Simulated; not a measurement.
Al2O3:

```
Al O
1.0
     1.50084    0.86651    5.76671
    -1.50084    0.86651    5.76671
     0.00000   -1.73302    5.76671
Al O
2 3
Cartesian
  0.0000 0.0000 5.3066
  0.0000 0.0000 13.9623
  0.0000 0.0000 3.3475
  0.0000 0.0000 7.2293
  0.0000 0.0000 16.8128
```

Measurements of this composition are mostly on another form, of space group No. 167.

```yaml
Program: an electronic-structure code
Task: relaxation of cell and atoms
Functional: LDA
Potentials_or_basis: built-in PAW
Cutoff: "420 eV (not typed: the program's choice for these potentials)"
k_mesh: 10 × 10 × 10
Occupations: fermi-dirac, width 0.05 eV
Spin: no spin polarisation
```

At the start: volume 9.00 Å³/atom.

**Question.** Where does the relaxation end?

**Answer.** It ends after 7 steps and the volume is 8.84 Å³/atom (-1.7 %); space group R3m (No. 160, to 0.05 Å).

The path:
| step | energy change (eV) | largest force (eV/Å) | volume (Å³) |
| --- | --- | --- | --- |
| 1 | 0.0000 | 0.0186 | 45.00 |
| 2 | -0.0095 | 0.0320 | 44.64 |
| 3 | -0.0150 | 0.0141 | 44.24 |
| 4 | -0.0149 | 0.0069 | 44.25 |
| 5 | -0.0100 | 0.0068 | 44.25 |
| 6 | -0.0103 | 0.0032 | 44.22 |
| 7 | -0.0100 | 0.0032 | 44.22 |

Final structure:
```cif
data_structure
_symmetry_space_group_name_H-M 'P 1'
_symmetry_Int_Tables_number 1
_cell_length_a 5.9729
_cell_length_b 5.9729
_cell_length_c 5.9729
_cell_angle_alpha 28.972
_cell_angle_beta 28.972
_cell_angle_gamma 28.972
_cell_volume 44.22
loop_
_atom_site_label
_atom_site_type_symbol
_atom_site_fract_x
_atom_site_fract_y
_atom_site_fract_z
_atom_site_occupancy
Al1 Al 0.30666 0.30666 0.30666 1
Al2 Al 0.80702 0.80702 0.80702 1
O1 O 0.19357 0.19357 0.19357 1
O2 O 0.41790 0.41790 0.41790 1
O3 O 0.97186 0.97186 0.97186 1
```

Caveat: the plane-wave basis is chosen anew once the cell has moved, so the energies of steps on either side of that aren't comparable; the pressure holds a Pulay correction of +1.2 GPa for the finite cutoff; the PAW data sets come from PBE, with cores solved anew for the run's functional, which leaves a small shift of forces and pressure.

Time and hardware: the LDA cell relaxation behind this (5 atoms in its input) needed 35 s of wall time on 2 threads of Arm Neoverse V1, with a peak memory of 0.39 GiB. Command: `dft run input.yaml --threads 2 --pin off --max-ram 5632MiB --backend cpu --events-out ev --progress --plain --runs-dir out`. The host was shared, and the program was a development build.
